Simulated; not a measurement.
The cell is COD entry 9008835, as deposited and not checked against the literature; nothing was relaxed. The listed cell was then made from it by scaling, straining or moving an atom.

BP: DFT, PBE, PAW with the program's default frozen-core files, scalar-relativistic. What sets it apart from a plain run of this crystal: equal xy, yz and zx engineering shear strains of +1 %.

Command: `dft run input.yaml --threads 1 --pin off --max-ram 3072MiB --backend cpu --events-out ev --progress --plain --runs-dir out` The run took 12 s on 1 thread of Intel(R) Xeon(R) Platinum 8375C CPU @ 2.90GHz (Ice Lake), with other jobs on the host, peak memory 0.43 GiB.

```yaml
crystal:
  lattice:
    - [0.02269, 2.280345, 2.280345]
    - [2.280345, 0.02269, 2.280345]
    - [2.280345, 2.280345, 0.02269]
  atoms:
    - { symbol: B, position: [0.0, 0.0, 0.0] }
    - { symbol: P, position: [0.75, 0.75, 0.75] }
kpoints:
  mp_grid: { grid: [15, 15, 15] }
scf:
  occupations: { method: fermi_dirac, width: 0.05 }
hamiltonian:
  xc: pbe
  pseudopotentials: { kind: paw }
output:
  forces: true
  stress: true
  eigenvalues: true
  efg: { contact_densities: true }
  write_density: true
  write_potential: true
  elf: true
  volumetric_format: npy
```

Output (standing set-up lines are left out):

```
Crystal: 2 atoms, lattice volume = 23.362 Å³
Symmetry: 6 space group operations
Space group: R3m (ITA 160), of the structure as read, at distance tolerance 2.9e-5 Å
k-points: 344 of 3375 (time reversal used)
SCF iter   1: F=—  HF=-912.442159 eV  |F-HF|=—  |Δ(HF+E_count)|=         —  Δρ=1.59e-3  dr2=5.21e-4  ethr=1.77e-3  ⟨swp⟩=6.1  Hψ=25728  notcnv=0
preconditioner: auto → none  [insulator: Δε(μ)=1.219 eV  Ē_g=12.798 eV  σ=0.050 eV  W_gap=1.00  n_scr=0 (ndim 8)  ℏωp=21.7 eV  f_vac=0.000  D(μ)=0.00/eV (n_scr^D=0)  ε∞_Penn≈3.9]
SCF iter   2: F=—  HF=-912.442297 eV  |F-HF|=—  |Δ(HF+E_count)|=   1.38e-4  Δρ=8.77e-4  dr2=1.75e-4  ethr=6.51e-6  ⟨swp⟩=2.3  Hψ=6861  notcnv=0
SCF iter   3: F=—  HF=-912.442265 eV  |F-HF|=—  |Δ(HF+E_count)|=   3.28e-5  Δρ=4.10e-4  dr2=1.84e-5  ethr=2.19e-6  ⟨swp⟩=2.0  Hψ=3906  notcnv=0
SCF iter   4: F=—  HF=-912.442287 eV  |F-HF|=—  |Δ(HF+E_count)|=   2.24e-5  Δρ=1.29e-4  dr2=4.81e-6  ethr=2.30e-7  ⟨swp⟩=2.0  Hψ=4126  notcnv=0
SCF iter   5: F=—  HF=-912.442286 eV  |F-HF|=—  |Δ(HF+E_count)|=   1.16e-6  Δρ=3.70e-5  dr2=4.00e-7  ethr=6.01e-8  ⟨swp⟩=2.0  Hψ=3853  notcnv=0
SCF iter   6: F=-912.442286 eV  HF=-912.442286 eV  |F-HF|=2.28e-8  |Δ(HF+E_count)|=   1.02e-7  Δρ=1.04e-5  dr2=3.19e-8  ethr=1.25e-9  ⟨swp⟩=9.1  Hψ=19186  notcnv=0
SCF 1 converged in 6 iterations: F = -912.442286 eV  dr2 = 3.19e-8
  greatest PAW one-centre occupation: 0.774 electrons in one spin orbital (limit 2), on the P atom at site 1 (counted from 0), in its partial waves of l = 0
SCF converged after 6 iterations
Free energy (F): -912.442286 eV
Harris-Foulkes:  -912.442286 eV  (|F-HF|=2.28e-8)
Internal energy: -912.442286 eV  (E = F + TS)
E sigma→0 (E₀):  -912.442286 eV
Entropy (-TS):   -0.000000 eV (-0.000 meV/atom)
Fermi energy:    9.870034 eV
--- Per-component energies (eV) ---
  E_band       = 22.185695
  E_kinetic    = 121.705268
  E_local      = -67.930929  (includes V_loc(G=0)·N_el)
  E_nonlocal   = 45.030941
  E_hartree    = 17.061284
  E_xc         = -94.861378
  E_vxc        = -100.534150  (∫ρ·V_xc dr)
  E_paw        = -647.964142  (= ΣΔE_a)
  E_vpaw       = -10.208272  (= ΣTr[D̂ρ^β])
  E_aug_tail   = 0.000001  (compensation charges beyond the density's cutoff)
  E_ewald      = -285.483330
  E_smearing   = -0.000000  (= −TS)
  E_closure    = -0.000000  (closes the sum)
  Σ components = -912.442286   (vs F -912.442286, Δ=0.00e0)
--- Forces (eV/Å), atoms counted from 1 ---
  atom   1  B     -0.06823943    -0.06823943    -0.06823943
  atom   2  P      0.06823521     0.06823521     0.06823521
  max |Σ_I F_I| component: 4.22e-6 eV/Å
--- Stress (GPa, compression-positive) ---
        1.192932      -2.030816      -2.030816
       -2.030816       1.192932      -2.030816
       -2.030816      -2.030816       1.192932
  P = ⅓ Tr σ = 1.1929 GPa (11.929 kbar)
--- PAW observables at the nuclei: V_zz in 10²¹ V/m², potentials from the cell's mean, atoms counted from 1 ---
  atom   1  B  V_zz =    +0.109896   η = 0.0000   by run symmetry: allowed
            electrostatic potential = -326.092467 V   contact ρ = 486.108296 e/Å³
  atom   2  P  V_zz =    +0.478464   η = 0.0000   by run symmetry: allowed
            electrostatic potential = -1495.540688 V   contact ρ = 16015.877017 e/Å³
--- Band table (eV; the first three rows and the last of 344) ---
  k-point 0: bands = ["-6.1931", "9.2359", "9.2790", "9.2790", "12.4535", "12.7716", "12.7716", "16.6531"]
  k-point 1: bands = ["-6.1122", "8.6377", "9.0944", "9.1339", "12.6583", "12.9702", "12.9971", "16.8978"]
  k-point 2: bands = ["-5.8710", "7.2561", "8.7564", "8.7934", "13.0839", "13.2962", "13.4337", "17.5487"]
  k-point 343: bands = ["-2.9427", "0.3192", "7.1447", "7.4918", "13.3920", "14.1771", "14.2977", "19.6275"]
```
